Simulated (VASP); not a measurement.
# Settings for MoSe₂: self-consistent run

MoSe₂, P3m1 (no. 156), 6 atoms in the cell. OptB88-vdW; PAW potentials Mo_sv, Se (PBE set). VASP 6.6.1. The cell is changed on purpose: last atom moved by 0.04 Å along z, cell strained by -1.0% along z.

Wanted: stress within 0.2 GPa.

What the run is for: stress.

POSCAR:
```
MoSe2
1.0
    3.2880000000      0.0000000000      0.0000000000
   -1.6440000000      2.8474915276      0.0000000000
    0.0000000000      0.0000000000     12.7710000000
Mo Se
2 4
Direct
    0.6666666700      0.3333333300      0.7500000000
    0.3333333300      0.6666666700      0.2500000000
    0.6666666700      0.3333333300      0.3750000000
    0.3333333300      0.6666666700      0.8750000000
    0.6666666700      0.3333333300      0.1250000000
    0.3333333300      0.6666666700      0.6281007800
```

The series start from Plane-wave cutoff (eV): 320; k-point mesh: 8 × 8 × 2; Precision mode (PREC): Accurate; Electronic threshold (eV): 1e-6; Bands in all (NBANDS): 40; Aspherical gradient terms in the spheres (LASPH): yes; Electronic algorithm: ALGO=Normal; Support grid and gradient cutoff: ADDGRID=False GGA_COMPAT=False; Delay and inner steps: defaults. Each series keeps the choices made before it, and each single choice may use up half of a tolerance.

## Plane-wave cutoff (eV)

| Plane-wave cutoff (eV) | Stress, largest deviation (GPa) | SCF iterations | Time (s) |
|---|---|---|---|
| 200 | 22.11 | 15 | 31 |
| 240 | 3.10 | 15 | 44 |
| 280 | 0.14 | 15 | 45 |
| 320 | 0.27 | 15 | 58 |
| 370 | 0.38 | 15 | 76 |
| 430 | 0.13 | 15 | 97 |
| 510 | 0.01 | 15 | 142 |
| 640 (reference) | 0.00 | 15 | 213 |

Chosen: 510, the loosest value from which every tighter one stays within half of the tolerance.

## k-point mesh

| k-point mesh | Stress, largest deviation (GPa) | SCF iterations | Time (s) |
|---|---|---|---|
| 3 × 3 × 1 | 0.61 | 15 | 69 |
| 4 × 4 × 1 | 0.50 | 15 | 73 |
| 5 × 5 × 2 | 0.05 | 15 | 91 |
| 6 × 6 × 2 | 0.03 | 15 | 85 |
| 8 × 8 × 2 | 0.01 | 15 | 142 |
| 10 × 10 × 3 | 0.00 | 15 | 124 |
| 12 × 12 × 3 (reference) | 0.00 | 15 | 150 |

Chosen: 5 × 5 × 2.

## Precision mode (PREC)

| Precision mode (PREC) | Stress, largest deviation (GPa) | SCF iterations | Time (s) |
|---|---|---|---|
| SingleN | 0.05 | 15 | 18 |
| Normal | 0.00 | 15 | 35 |
| Accurate (reference) | 0.00 | 15 | 91 |

Chosen: SingleN.

## Electronic threshold (eV)

| Electronic threshold (eV) | Stress, largest deviation (GPa) | SCF iterations | Time (s) |
|---|---|---|---|
| 0.001 | 0.16 | 11 | 18 |
| 0.0001 | 0.13 | 12 | 20 |
| 1e-5 | 0.02 | 13 | 22 |
| 1e-6 | 0.00 | 15 | 18 |
| 1e-7 | 0.00 | 16 | 26 |
| 1e-8 (reference) | 0.00 | 17 | 26 |

Chosen: 1e-5.

## Bands in all (NBANDS)

| Bands in all (NBANDS) | Stress, largest deviation (GPa) | SCF iterations | Time (s) |
|---|---|---|---|
| 27 | 0.04 | 13 | 16 |
| 28 | 0.04 | 13 | 17 |
| 30 | 0.05 | 13 | 16 |
| 32 | 0.06 | 13 | 18 |
| 40 | 0.02 | 13 | 22 |
| 54 (reference) | 0.00 | 13 | 27 |

Chosen: 27.

## Aspherical gradient terms in the spheres (LASPH)

| Aspherical gradient terms in the spheres (LASPH) | Stress, largest deviation (GPa) | SCF iterations | Time (s) |
|---|---|---|---|
| yes | 0.00 | 13 | 16 |
| no | 0.02 | 13 | 15 |

Chosen: yes; no other choice that stays within half of the tolerance saves 30 % of the time.

## Electronic algorithm

| Electronic algorithm | Stress, largest deviation (GPa) | SCF iterations | Time (s) |
|---|---|---|---|
| ALGO=Normal | 0.00 | 13 | 16 |
| ALGO=Fast | 0.02 | 18 | 20 |
| ALGO=VeryFast | no result | 120 | 110 |
| ALGO=All ISEARCH=1 | 0.04 | 25 | 30 |
| ALGO=All ISEARCH=0 | 0.04 | 25 | 31 |
| ALGO=Damped TIME=0.4 | no result | 120 | 92 |
| ALGO=Damped TIME=0.1 | 0.03 | 87 | 65 |
| ALGO=Old Fast | 0.05 | 15 | 15 |

Chosen: ALGO=Normal.

## Support grid and gradient cutoff

| Support grid and gradient cutoff | Stress, largest deviation (GPa) | SCF iterations | Time (s) |
|---|---|---|---|
| ADDGRID=False GGA_COMPAT=False | 0.00 | 13 | 16 |
| ADDGRID=True GGA_COMPAT=False | 0.05 | 13 | 16 |
| ADDGRID=False GGA_COMPAT=True | 0.00 | 13 | 15 |

Chosen: ADDGRID=False GGA_COMPAT=False.

## Delay and inner steps

| Delay and inner steps | Stress, largest deviation (GPa) | SCF iterations | Time (s) |
|---|---|---|---|
| defaults | 0.00 | 13 | 16 |
| NELMDL=-2 | 0.05 | 11 | 14 |
| NELMDL=-8 | 0.00 | 16 | 16 |
| NELMDL=-12 | 0.01 | 20 | 17 |
| NRMM=2 | 0.04 | 18 | 18 |
| NRMM=6 | 0.00 | 13 | 15 |
| WEIMIN=0.001 | 0.00 | 13 | 15 |

Chosen: defaults.

## All choices together

| Input | Stress, largest deviation (GPa) |
|---|---|
| the program's defaults (naive) | 2.58 |
| chosen settings | 0.06 |
| reference settings throughout | 0.00 |

The tolerance is met.

Values of the reference run: Stress: 9.402, 0, 0, 0, 9.402, 0, 0, 0, 16.95 GPa.

## The input

INCAR:
```
SYSTEM = MoSe2
  GGA = BO
  LUSE_VDW = .True.
  AGGAC = 0.0
  PARAM1 = 0.1833333333
  PARAM2 = 0.22
  ISMEAR = 0
  SIGMA = 0.03
  LWAVE = .False.
  LCHARG = .False.
  ISIF = 2
  PREC = SingleN
  LASPH = .True.
  LREAL = .False.
  ALGO = Normal
  EDIFF = 1E-5
  NELM = 120
  GGA_COMPAT = .False.
  ENCUT = 510
  EFERMI = MIDGAP
  NBANDS = 27
  ADDGRID = .False.
```

KPOINTS:
```
Automatic mesh
0
Gamma
  5 5 2
  0 0 0
```

Commands:
```
cat potpaw_PBE.64/Mo_sv/POTCAR potpaw_PBE.64/Se/POTCAR > POTCAR
mpirun -np 1 vasp_std > vasp.out
```

The chosen input took VASP 6.6.1 16 s on 1 core (Intel Xeon 6975P-C (Granite Rapids)), a shared host.

## An input that fails: tetrahedra on too few k points

VASP's message: IBZKPT: tetrahedron method fails for NKPT<4. NKPT = 1.

k mesh: 8 × 8 × 2 becomes 1 × 1 × 1.

Changes against the starting input:
```
- ISMEAR = 0
- NELM = 120
+ ISMEAR = -5
+ NELM = 72
```
